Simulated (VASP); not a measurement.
A calculation with VASP 6.6.1 of Zr (ASE script, structure typed inline):

Contents of run.py:

```python
from ase import Atoms
from ase.calculators.vasp import Vasp
from ase.dft.bandgap import bandgap

atoms = Atoms(
    ['Zr'],
    cell=[[-1.81, 1.81, 1.81], [1.81, -1.81, 1.81], [1.81, 1.81, -1.81]],
    scaled_positions=[[0.0, 0.0, 0.0]],
    pbc=True,
)
calc = Vasp(
    directory='calc',
    xc='rpbe',
    pp='PBE',
    setups='gw',
    prec='Accurate',
    encut=550,
    ediff=1e-06,
    ismear=0,
    sigma=0.1,
    lreal=False,
    lasph=True,
    nelm=80,
    algo='Normal',
    isif=2,
    lwave=False,
    lcharg=True,
    lelf=True,
    lvhar=True,
    kpts=[10, 10, 10],
    gamma=True,
    nbands=12,
)
atoms.calc = calc

print('energy (eV):', atoms.get_potential_energy())
print('free energy (eV):', atoms.get_potential_energy(force_consistent=True))
print('forces (eV/A):')
print(atoms.get_forces())
print('stress (eV/A^3, Voigt):', atoms.get_stress())
print('Fermi level (eV):', calc.get_fermi_level())
gap, top, bottom = bandgap(calc)
print('band gap (eV):', gap, 'from (spin, k, band)', top, 'to', bottom)
```

Potentials or basis: VASP PAW PBE potentials, release 64 (Zr_sv_GW).

Launch:

```bash
$ python run.py
```

This isn't the form of Zr at room conditions, which is hcp.

Problem. Write the same calculation in another form: native input, structure from a POSCAR.

Solution. As run:

The input INCAR:

```
  ALGO = Normal
  EDIFF = 1E-7
  ENCUT = 550
  GGA = RP
  ISIF = 2
  ISMEAR = 0
  LASPH = T
  LCHARG = F
  LREAL = F
  LWAVE = F
  NBANDS = 12
  NELM = 60
  PREC = Accurate
  SIGMA = 0.1
```

KPOINTS

```
k-points
0
Gamma
  10 10 10
```

The input POSCAR:

```
Zr
1.0
   -1.8100000000      1.8100000000      1.8100000000
    1.8100000000     -1.8100000000      1.8100000000
    1.8100000000      1.8100000000     -1.8100000000
Zr
1
Cartesian
    0.0000000000      0.0000000000      0.0000000000
```

Potentials or basis: VASP PAW PBE potentials, release 64 (Zr_sv_GW).

Run with:

```sh
$ cat potpaw_PBE.64/Zr_sv_GW/POTCAR > POTCAR
$ mpirun -np 1 vasp_std > vasp.out
```

Both were run:

|  | ASE script, structure typed inline | native input, structure from a POSCAR |
| --- | --- | --- |
| Pressure | -1.8 GPa | -1.8 GPa |
| Band gap on the k mesh | none (metal or under the smearing width) | none (metal or under the smearing width) |

Keys that steer only the numerical path or the files written may differ.

Caveat: the PAW data sets were made with another functional, which shifts forces and pressure a little.

Run times: of two timed runs behind this (RPBE single point), the shorter took 16 s of wall time and the longer 18 s, on one MPI rank of AMD EPYC 7R13 (Zen 3). The hosts were shared with other jobs, which can slow a run.
